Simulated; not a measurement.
All numbers below come from DFT PBE, scalar-relativistic, plane waves, PAW. All cells share a 420 eV cutoff and Γ-centred k meshes spaced at most about 0.3 Å⁻¹ (about 0.25 or finer for metals, 2π included). Spin is collinear.

These are static total energies at zero pressure.

Problem. Which of these relaxed structures of ScCo2 is the lowest in energy?
A.
(parallel moments up to 1.2 μB)
```cif
data_structure
_symmetry_space_group_name_H-M 'R3m:H'
_symmetry_Int_Tables_number 160
_cell_length_a 4.1179
_cell_length_b 4.1179
_cell_length_c 18.9264
_cell_angle_alpha 90.000
_cell_angle_beta 90.000
_cell_angle_gamma 120.000
_cell_volume 277.94
loop_
_atom_site_label
_atom_site_type_symbol
_atom_site_symmetry_multiplicity
_atom_site_Wyckoff_symbol
_atom_site_fract_x
_atom_site_fract_y
_atom_site_fract_z
_atom_site_occupancy
Sc1 Sc 3 a 0.33333 0.66667 0.15000 1
Sc2 Sc 3 a 0.00000 0.00000 0.00526 1
Co1 Co 3 a 0.00000 0.00000 0.13778 1
Co2 Co 3 a 0.66667 0.33333 0.20710 1
Co3 Co 3 a 0.66667 0.33333 0.07458 1
Co4 Co 3 a 0.00000 0.00000 0.25861 1
```

B.
(parallel moments up to 1.1 μB, with smaller opposite ones on Sc)
```cif
data_structure
_symmetry_space_group_name_H-M 'Fd-3m:1'
_symmetry_Int_Tables_number 227
_cell_length_a 6.8953
_cell_length_b 6.8953
_cell_length_c 6.8953
_cell_angle_alpha 90.000
_cell_angle_beta 90.000
_cell_angle_gamma 90.000
_cell_volume 327.84
loop_
_atom_site_label
_atom_site_type_symbol
_atom_site_symmetry_multiplicity
_atom_site_Wyckoff_symbol
_atom_site_fract_x
_atom_site_fract_y
_atom_site_fract_z
_atom_site_occupancy
Sc1 Sc 8 b 0.00000 0.00000 0.50000 1
Co1 Co 16 c 0.37500 0.12500 0.37500 1
```

Solution. B. The other, A, lies 0.54 eV/atom higher. Forms: B cubic Laves (C15) type, Fd-3m; A R3m. Counting all near atoms (those within 1.25 times the shortest distance at each site; a plus sign parts nearer from farther groups; a slash parts the counts of unlike sites): B has Sc 16, Co 6+6; A has Sc 8/9, Co 1+6/10/11. Origin: A, invented; B, reached from a cell as deposited in COD, among other starts.

Another magnetic order may lie lower. Cells relaxed within their symmetry can be saddle points. Some structure types and database cells were kept out of the candidates from the start, so a known form may be missing.
